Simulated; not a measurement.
# CsCl: strain and displacement

```yaml
crystal:
  lattice:
    - [4.12300, 0.00000, 0.00000]
    - [0.00000, 4.12300, 0.00000]
    - [0.00000, 0.00000, 4.12300]
  atoms:
    - { symbol: Cs, position: [0.00000, 0.00000, 0.00000] }
    - { symbol: Cl, position: [0.50000, 0.50000, 0.50000] }
```

Atoms are numbered in the order listed.

The conventional cell has a = 4.123 Å, b = 4.123 Å, c = 4.123 Å, α = 90.00°, β = 90.00°, γ = 90.00°. Cs (atom 1) has 8 Cl at 3.57 Å as nearest neighbours. Cl (atom 2) is surrounded by 8 Cs at 3.57 Å.

The cell is COD entry 9008789, as deposited and not checked against the literature; nothing was relaxed.

No spin–orbit coupling, which matters for the heavy atoms here.

The calculation used DFT, PBE, all-electron PAW with datasets made for the crystal, scalar-relativistic.

The runs use a Γ-centred 6×6×6 k mesh, Fermi–Dirac smearing of 0.03 eV, cutoff 200 eV (chosen by the program for this cell), no spin polarisation.

The unchanged cell is at 1.00 GPa.

x, y and z are the Cartesian axes of the cell as listed; fractional coordinates follow a strain, and an engineering shear is twice the off-diagonal strain component.

Vzz stands for the principal value of largest size of the field-gradient tensor, whatever its axis.

Spin–orbit coupling is left out, which moves gradients at and beside heavy atoms by some per cent and at worst by a factor of two.

**Question.** One change gave: energy change under 1 meV/atom; stress change (xx, yy, zz, yz, xz, xy) 0.00, 0.00, 0.00, 0.00, 0.00, -0.08 GPa, compression positive; Vzz in 10²¹ V/m²: Cs1 0 → 0.41 (η = 0.98), Cl2 0 → 0.04 (η = 0.99); gap on the k mesh 5.27 → 5.27 eV. Which change was it?
A. xy engineering shear strain of +1 %
B. z strained by +1.5 % at fixed volume
C. atom 1 (Cs) moved by (0.1200, 0.0000, 0.0000) Å

**Answer.** A. For z strained by +1.5 % at fixed volume: energy change +1 meV/atom; stress change (xx, yy, zz, yz, xz, xy) 0.21, 0.21, -0.42, 0.00, 0.00, 0.00 GPa, compression positive; Vzz in 10²¹ V/m²: Cs1 0 → -1.17 (η = 0.00), Cl2 0 → 0.38 (η = 0.00); gap on the k mesh 5.27 → 5.23 eV. For atom 1 (Cs) moved by (0.1200, 0.0000, 0.0000) Å: energy change +3 meV/atom; stress change (xx, yy, zz, yz, xz, xy) 0.05, 0.09, 0.09, 0.00, 0.00, 0.00 GPa, compression positive; change of the force on Cs1 (-0.102, 0.000, 0.000) eV/Å; Vzz in 10²¹ V/m²: Cs1 0 → 0.23 (η = 0.00), Cl2 0 → 0 (under 0.004); gap on the k mesh 5.27 → 5.27 eV.

**Question.** What force constant does this one finite step give for Cs1 along its displacement (all its periodic images move with it)?

**Answer.** k = −ΔF·u/|u|² = 0.85 eV/Å², so the force pulls the atom back.

Timing: 4 timed runs behind this (inputs of 2 atoms) took 5.3 to 9 s of wall time each, on one thread of Arm Neoverse V1 (where recorded). Launch command of the longest: `dft run input.yaml --threads 1 --pin off --max-ram 2048MiB --backend cpu --events-out ev --progress --plain --runs-dir out`. Some hosts were shared, and the program was a development build.
